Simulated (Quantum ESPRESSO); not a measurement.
# SiC (Moissanite 3C) (F-43m) in Quantum ESPRESSO: notebook, part 3 of 3

Quantum ESPRESSO 7.5.

**4. Phonons and Raman activities, PBE**

pw.in

```
&CONTROL
  calculation = 'scf'
  prefix = 'pwscf'
  outdir = './tmp'
  pseudo_dir = './pseudo'
  tprnfor = .true.
  tstress = .true.
  disk_io = 'low'
/
&SYSTEM
  ibrav = 0
  nat = 2
  ntyp = 2
  ecutwfc = 82
  nbnd = 9
  occupations = 'smearing'
  smearing = 'fd'
  degauss = 0.00367493
/
&ELECTRONS
  conv_thr = 4d-10
  electron_maxstep = 120
  mixing_beta = 0.5
/
ATOMIC_SPECIES
Si    28.0850 Si.upf
C     12.0110 C.upf
CELL_PARAMETERS angstrom
   0.0000000000    2.1790000000    2.1790000000
   2.1790000000    0.0000000000    2.1790000000
   2.1790000000    2.1790000000    0.0000000000
ATOMIC_POSITIONS crystal
Si     0.0000000000    0.0000000000    0.0000000000
C      0.7500000000    0.7500000000    0.7500000000
K_POINTS automatic
6 6 6 1 1 1
```

relax.in

```
&CONTROL
  calculation = 'vc-relax'
  prefix = 'pwscf'
  outdir = './tmp'
  pseudo_dir = './pseudo'
  tprnfor = .true.
  tstress = .true.
  disk_io = 'low'
  nstep = 40
  forc_conv_thr = 0.0001
  etot_conv_thr = 1d-06
/
&SYSTEM
  ibrav = 0
  nat = 2
  ntyp = 2
  ecutwfc = 82
  nbnd = 9
  occupations = 'smearing'
  smearing = 'fd'
  degauss = 0.00367493
/
&ELECTRONS
  conv_thr = 4d-10
  electron_maxstep = 120
  mixing_beta = 0.5
/
&IONS
  ion_dynamics = 'bfgs'
/
&CELL
  cell_dynamics = 'bfgs'
  press = 0
  press_conv_thr = 0.2
/
ATOMIC_SPECIES
Si    28.0850 Si.upf
C     12.0110 C.upf
CELL_PARAMETERS angstrom
   0.0000000000    2.1790000000    2.1790000000
   2.1790000000    0.0000000000    2.1790000000
   2.1790000000    2.1790000000    0.0000000000
ATOMIC_POSITIONS crystal
Si     0.0000000000    0.0000000000    0.0000000000
C      0.7500000000    0.7500000000    0.7500000000
K_POINTS automatic
6 6 6 1 1 1
```

scf2.in

```
&CONTROL
  calculation = 'scf'
  prefix = 'pwscf'
  outdir = './tmp'
  pseudo_dir = './pseudo'
  tprnfor = .true.
  tstress = .true.
  disk_io = 'low'
/
&SYSTEM
  ibrav = 0
  nat = 2
  ntyp = 2
  ecutwfc = 82
  nbnd = 9
  occupations = 'fixed'
/
&ELECTRONS
  conv_thr = 1d-13
  electron_maxstep = 120
  mixing_beta = 0.5
  startingpot = 'file'
  startingwfc = 'file'
/
ATOMIC_SPECIES
Si    28.0850 Si.upf
C     12.0110 C.upf
CELL_PARAMETERS angstrom
   0.0000000000    2.1896856208    2.1896856208
   2.1896856208    0.0000000000    2.1896856208
   2.1896856208    2.1896856208    0.0000000000
ATOMIC_POSITIONS crystal
Si     0.0000000000    0.0000000000    0.0000000000
C      0.7500000000    0.7500000000    0.7500000000
K_POINTS automatic
6 6 6 1 1 1
```

ph.in

```
raman of SiC
&INPUTPH
  prefix = 'pwscf'
  outdir = './tmp'
  tr2_ph = 1d-16
  fildyn = 'dyn'
  niter_ph = 60
  alpha_mix(1) = 0.7
  epsil = .true.
/
0.0000000000 0.0000000000 0.0000000000
```

dynmat.in

```
&INPUT
  fildyn = 'dyn'
  asr = 'crystal'
  lperm = .true.
  filout = 'dynmat.disp'
  fileig = 'dynmat.eig'
/
```

dynmat_lo.in

```
&INPUT
  fildyn = 'dyn'
  asr = 'crystal'
  filout = 'dynmat_lo.disp'
  fileig = 'dynmat_lo.eig'
  q(1) = 0
  q(2) = 0
  q(3) = 1
/
```

scf_1x+.in

```
&CONTROL
  calculation = 'scf'
  prefix = 'pwscf'
  outdir = './tmp'
  pseudo_dir = './pseudo'
  tprnfor = .true.
  disk_io = 'low'
/
&SYSTEM
  ibrav = 0
  nat = 2
  ntyp = 2
  ecutwfc = 82
  nbnd = 9
  occupations = 'fixed'
/
&ELECTRONS
  conv_thr = 1d-12
  electron_maxstep = 120
  mixing_beta = 0.5
/
ATOMIC_SPECIES
Si    28.0850 Si.upf
C     12.0110 C.upf
CELL_PARAMETERS angstrom
   0.0000000000    2.1896856208    2.1896856208
   2.1896856208    0.0000000000    2.1896856208
   2.1896856208    2.1896856208    0.0000000000
ATOMIC_POSITIONS crystal
Si    -0.0034251492    0.0034251492    0.0034251492
C      0.7500000000    0.7500000000    0.7500000000
K_POINTS automatic
6 6 6 1 1 1
```

eps_1x+.in

```
dielectric tensor, atom 1 moved
&INPUTPH
  prefix = 'pwscf'
  outdir = './tmp'
  tr2_ph = 1d-15
  epsil = .true.
  trans = .false.
  zeu = .false.
/
0.0 0.0 0.0
```

scf_1x-.in

```
&CONTROL
  calculation = 'scf'
  prefix = 'pwscf'
  outdir = './tmp'
  pseudo_dir = './pseudo'
  tprnfor = .true.
  disk_io = 'low'
/
&SYSTEM
  ibrav = 0
  nat = 2
  ntyp = 2
  ecutwfc = 82
  nbnd = 9
  occupations = 'fixed'
/
&ELECTRONS
  conv_thr = 1d-12
  electron_maxstep = 120
  mixing_beta = 0.5
/
ATOMIC_SPECIES
Si    28.0850 Si.upf
C     12.0110 C.upf
CELL_PARAMETERS angstrom
   0.0000000000    2.1896856208    2.1896856208
   2.1896856208    0.0000000000    2.1896856208
   2.1896856208    2.1896856208    0.0000000000
ATOMIC_POSITIONS crystal
Si     0.0034251492   -0.0034251492   -0.0034251492
C      0.7500000000    0.7500000000    0.7500000000
K_POINTS automatic
6 6 6 1 1 1
```

eps_1x-.in

```
dielectric tensor, atom 1 moved
&INPUTPH
  prefix = 'pwscf'
  outdir = './tmp'
  tr2_ph = 1d-15
  epsil = .true.
  trans = .false.
  zeu = .false.
/
0.0 0.0 0.0
```

Potentials or basis: PseudoDojo 0.4.1 SR PBE standard.

Started as:

```bash
$ OMP_NUM_THREADS=1 pw.x -in pw.in > pw.out
$ OMP_NUM_THREADS=1 pw.x -in relax.in > relax.out
$ OMP_NUM_THREADS=1 pw.x -in scf2.in > scf2.out
$ OMP_NUM_THREADS=1 ph.x -in ph.in > ph.out
$ OMP_NUM_THREADS=1 dynmat.x -in dynmat.in > dynmat.out
$ OMP_NUM_THREADS=1 dynmat.x -in dynmat_lo.in > dynmat_lo.out
$ OMP_NUM_THREADS=1 pw.x -in scf_1x+.in > scf_1x+.out
$ OMP_NUM_THREADS=1 ph.x -in eps_1x+.in > eps_1x+.out
$ OMP_NUM_THREADS=1 pw.x -in scf_1x-.in > scf_1x-.out
$ OMP_NUM_THREADS=1 ph.x -in eps_1x-.in > eps_1x-.out
$ OMP_NUM_THREADS=1 pw.x -in scf_1y+.in > scf_1y+.out
$ OMP_NUM_THREADS=1 ph.x -in eps_1y+.in > eps_1y+.out
$ OMP_NUM_THREADS=1 pw.x -in scf_1y-.in > scf_1y-.out
$ OMP_NUM_THREADS=1 ph.x -in eps_1y-.in > eps_1y-.out
$ OMP_NUM_THREADS=1 pw.x -in scf_1z+.in > scf_1z+.out
$ OMP_NUM_THREADS=1 ph.x -in eps_1z+.in > eps_1z+.out
$ OMP_NUM_THREADS=1 pw.x -in scf_1z-.in > scf_1z-.out
$ OMP_NUM_THREADS=1 ph.x -in eps_1z-.in > eps_1z-.out
```

pw.out:

```text
This program is part of the open-source Quantum ESPRESSO suite
     for quantum simulation of materials; please cite
[... 9 lines left out ...]
     --------------------
     sticks:   dense  smooth     PW     G-vecs:    dense   smooth      PW
     Sum         769     769    241                14067    14067    2421

     Using Slab Decomposition

     bravais-lattice index     =            0
     lattice parameter (alat)  =       5.8233  a.u.
     unit-cell volume          =     139.6363 (a.u.)^3
     number of atoms/cell      =            2
     number of atomic types    =            2
     number of electrons       =         8.00
     number of Kohn-Sham states=            9
     kinetic-energy cutoff     =      82.0000  Ry
     charge density cutoff     =     328.0000  Ry
     scf convergence threshold =      4.0E-10
     mixing beta               =       0.5000
     number of iterations used =            8  plain     mixing
     Exchange-correlation= PBE
                           (   1   4   3   4   0   0   0)

     celldm(1)=   5.823326  celldm(2)=   0.000000  celldm(3)=   0.000000
     celldm(4)=   0.000000  celldm(5)=   0.000000  celldm(6)=   0.000000

     crystal axes: (cart. coord. in units of alat)
               a(1) = (   0.000000   0.707107   0.707107 )
               a(2) = (   0.707107   0.000000   0.707107 )
               a(3) = (   0.707107   0.707107   0.000000 )

     reciprocal axes: (cart. coord. in units 2 pi/alat)
               b(1) = ( -0.707107  0.707107  0.707107 )
               b(2) = (  0.707107 -0.707107  0.707107 )
               b(3) = (  0.707107  0.707107 -0.707107 )

[... 63 lines left out ...]
        k(   28) = (  -0.2946278  -0.2946278   0.8838835), wk =   0.0555556

     Dense  grid:    14067 G-vectors     FFT dimensions: (  36,  36,  36)

     Initial potential from superposition of free atoms

     starting charge       7.9993, renormalised to       8.0000
     Starting wfcs are    8 randomized atomic wfcs +    1 random wfcs

     Self-consistent Calculation

     iteration #  1     ecut=    82.00 Ry     beta= 0.50
     Davidson diagonalization with overlap
     ethr =  1.00E-02,  avg # of iterations =  5.9

     total energy              =     -20.43239412 Ry
     estimated scf accuracy    <       0.43923558 Ry
[... 50 lines left out ...]
     iteration #  9     ecut=    82.00 Ry     beta= 0.50
     Davidson diagonalization with overlap
     ethr =  1.46E-11,  avg # of iterations =  2.8

     End of self-consistent calculation

          k = 0.0589 0.0589 0.0589 (  1777 PWs)   bands (ev):

    -5.7783   8.7668   9.3993   9.3993  15.9617  16.9570  16.9822  16.9822
    23.2820
[... 73 lines left out ...]
    -1.1399   2.0585   5.8234   6.4086  11.3319  14.3183  23.0173  23.0331
    23.9873

          k =-0.5303 0.1768-0.0589 (  1744 PWs)   bands (ev):

    -2.1506   3.1774   5.5697   6.5779  13.0889  16.1762  19.7937  21.8166
    23.3920

          k =-0.4125 0.0589 0.0589 (  1747 PWs)   bands (ev):
[... 51 lines left out ...]
    -2.0257   1.4795   6.4049   7.9802  14.6450  17.2305  18.0434  20.6661
    24.1730

     the Fermi energy is    10.3612 ev

!    total energy              =     -20.54008867 Ry
     estimated scf accuracy    <          1.5E-10 Ry
     smearing contrib. (-TS)   =      -0.00000000 Ry
     internal energy E=F+TS    =     -20.54008867 Ry

     The total energy is F=E-TS. E is the sum of the following terms:
     one-electron contribution =       5.61537793 Ry
     hartree contribution      =       2.33367910 Ry
     xc contribution           =      -7.55792393 Ry
     ewald contribution        =     -20.93122177 Ry

     convergence has been achieved in   9 iterations

     Forces acting on atoms (cartesian axes, Ry/au):

     atom    1 type  1   force =     0.00000000    0.00000000   -0.00000000
     atom    2 type  2   force =    -0.00000000   -0.00000000    0.00000000

     Total force =     0.000000     Total SCF correction =     0.000000

     Computing stress (Cartesian axis) and pressure

          total   stress  (Ry/bohr**3)                   (kbar)     P=       32.13
   0.00021843  -0.00000000   0.00000000           32.13       -0.00        0.00
   0.00000000   0.00021843  -0.00000000            0.00       32.13       -0.00
   0.00000000  -0.00000000   0.00021843            0.00       -0.00       32.13

=------------------------------------------------------------------------------=
   JOB DONE.
=------------------------------------------------------------------------------=
```

Hardware: 1 thread of Intel Xeon 6975P-C (Granite Rapids), shared host.

What came out:

```yaml
Free_energy: -279.4653 eV
Relaxed_volume: 10.50 Å³/atom
Relaxed_cell: a = 3.097 Å, b = 3.097 Å, c = 3.097 Å, α = 60.00°, β = 60.00°, γ = 60.00°
Space_group_after_relaxing_to_0.05_Å: F-43m (No. 216)
Pressure_after_relaxing: 0.0 GPa
Electronic_dielectric_tensor_diagonal: 6.96
Born_charges_mean_of_the_diagonal: Si +2.69; C -2.69 e
Highest_phonon_frequency_at_Γ_LO-TO_splitting_left_out: 777 cm⁻¹
Static_dielectric_tensor_diagonal: 10.30
```

Step by step:
```
step  energy change (eV)  largest force (eV/Å)  pressure (GPa)  volume (Å³)
   1              0.0000                0.0000            3.21        20.69
   2             -0.0030                0.0000           -0.35        21.03
   3             -0.0030                0.0000           -0.01        21.00
   4             -0.0030                0.0000            0.00        21.00
```

Final structure:
```yaml
crystal:
  lattice:
    - [0.00000, 2.18969, 2.18969]
    - [2.18969, 0.00000, 2.18969]
    - [2.18969, 2.18969, 0.00000]
  atoms:
    - { symbol: Si, position: [0.00000, 0.00000, 0.00000] }
    - { symbol: C, position: [0.75000, 0.75000, 0.75000] }
```

Phonon frequencies in cm⁻¹ (negative: imaginary):
```
              q point        frequencies
(0.000, 0.000, 0.000)  1 1 1 777 777 777
```

Electronic dielectric tensor:
```
6.96 0.00 0.00
0.00 6.96 0.00
0.00 0.00 6.96
```

Born effective charge tensors (e):
atom 1, Si
```
2.69 0.00 0.00
0.00 2.69 0.00
0.00 0.00 2.69
```
atom 2, C
```
-2.69  0.00  0.00
 0.00 -2.69  0.00
 0.00  0.00 -2.69
```

Optical modes at Γ, degenerate ones joined, polar ones without the macroscopic field:
| cm⁻¹ | components | symmetry | active in | IR intensity, summed ((D/Å)²/amu) |
| --- | --- | --- | --- | --- |
| 777 | 3 | T2 | IR and Raman | 59.53 |

Zone-centre frequencies without and with the macroscopic field along z (cm⁻¹):
```csv
,optical modes in rising order
without,777 777 777
with the field,777 777 945
```

Static dielectric tensor, electrons and zone-centre modes:
```
10.30  0.00  0.00
 0.00 10.30  0.00
 0.00  0.00 10.30
```

Non-resonant Raman activities from finite differences of the dielectric tensor, degenerate modes summed:
| cm⁻¹ | modes | symmetry | activity (Å⁴/amu) |
| --- | --- | --- | --- |
| 777 | 3 | T2 | 36.8 |

Volume times the derivative of the susceptibility by an atom's move (Å²), components over 0.05:
```csv
atom,move,component,value
1 Si,x,yz,2.22
1 Si,y,xz,2.22
1 Si,z,xy,2.22
2 C,x,yz,-2.22
2 C,y,xz,-2.22
2 C,z,xy,-2.22
```

**5. Overview**

```tsv
task	cell	k mesh	q mesh	k mesh for the Wannier functions	projections	mesh quality	pressure (GPa)
phonon dispersion	relaxed	4 × 4 × 4, shifted	4 × 4 × 4	-	-	coarse	0.0
Wannier functions	as given	6 × 6 × 6	-	6 × 6 × 6	Si sp, C sp	not flagged	3.3
phonons and Raman activities	relaxed	6 × 6 × 6, shifted	-	-	-	not flagged	0.0
```

Alike in all rows: level PBE; potentials or basis PseudoDojo 0.4.1 SR PBE standard; no spin polarisation; cutoff (eV) 1116; smearing fermi-dirac 0.05 eV.

Caveats: some runs use coarse meshes; the Wannier minimisation didn't converge (some runs).

Total energies depend on the potentials used, so only differences within one code and one set of settings carry meaning.

**6. How close it comes**

Step 3. A measured gap of SiC is 2.4 eV (indirect; quoted in “Insight into the structural, elastic and electronic properties of a new orthorhombic 6O-SiC polytype”, 2020, pmc:7200658); the calculated 1.36 eV misses it by -1.04 eV. The value is that of PBE, without temperature or zero-point motion. Semilocal functionals fall short of measured gaps as a rule.

Step 4. Measured high-frequency dielectric constant of SiC: 6.49 (quoted in “Infrared properties of SiC particles”, 1999, arxiv:astro-ph/9903031). This calculation gives 6.96 (+7.3 %).
